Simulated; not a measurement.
Be2B: frozen-core PAW against all-electron methods

```xyz
3
Lattice="0.0000 2.2869 2.2869 2.2869 0.0000 2.2869 2.2869 2.2869 0.0000" Properties=species:S:1:pos:R:3 pbc="T T T"
Be    3.4303    3.4303    3.4303
Be    1.1434    1.1434    1.1434
B     0.0000    0.0000    0.0000
```

Atoms are numbered in the order listed.

The conventional cell has a = 4.574 Å, b = 4.574 Å, c = 4.574 Å, α = 90.00°, β = 90.00°, γ = 90.00°. Be (atom 1) has 4 B at 1.98 Å as nearest neighbours. B (atom 3) has 8 Be at 1.98 Å as nearest neighbours.

The cell is the one relaxed in the Materials Project (mp-1432), not relaxed further here; entries there can be hypothetical.

All numbers are computed: DFT, r2SCAN, PAW with the program's default frozen-core files, scalar-relativistic; DFT, r2SCAN, all-electron PAW with datasets made for the crystal, scalar-relativistic; DFT, r2SCAN, all-electron LAPW, scalar-relativistic.

For PAW: a Γ-centred 15×15×15 k mesh, Fermi–Dirac smearing of 0.03 eV, cutoff 500 eV, no spin polarisation; the PAW files were made with PBE, and the program remakes their frozen cores for this functional. The crystal-made all-electron datasets (AE datasets) take a cutoff of 280 eV at this cell. LAPW targets a basis error of 1 meV/atom. The runs share mesh, smearing and spin set-up. Plane-wave (PAW) pressures include the program's estimate of the Pulay term.

Stress and pressure are positive in compression.

Levels count from the Fermi level.

| quantity | PAW | AE datasets | LAPW |
| --- | --- | --- | --- |
| pressure (GPa) | -0.37 | -0.34 | -0.33 |
| highest filled level at X (eV) | -2.652 | -2.653 | -2.653 |
| lowest empty level at X (eV) | 3.718 | 3.722 | 3.722 |
| highest filled level at L (eV) | -6.966 | -6.967 | -6.967 |
| lowest empty level at L (eV) | 0.612 | 0.612 | 0.612 |
| highest filled level at Γ (eV) | -12.167 | -12.167 | -12.167 |
| lowest empty level at Γ (eV) | 2.937 | 2.938 | 2.938 |

PAW's pressure differs from the LAPW value by -0.04 GPa. Datasets made for the crystal and LAPW share parts of one code, so their agreement isn't an independent check.

Time and hardware: 3 timed runs behind this (inputs of 3 atoms) needed 11 to 27 s of wall time each, on one thread of Arm Neoverse V1. Launch command: `dft run input.yaml --threads 1 --pin off --max-ram 4096MiB --backend cpu --events-out ev --progress --plain --runs-dir out`. The hosts were shared, and the program was a development build.
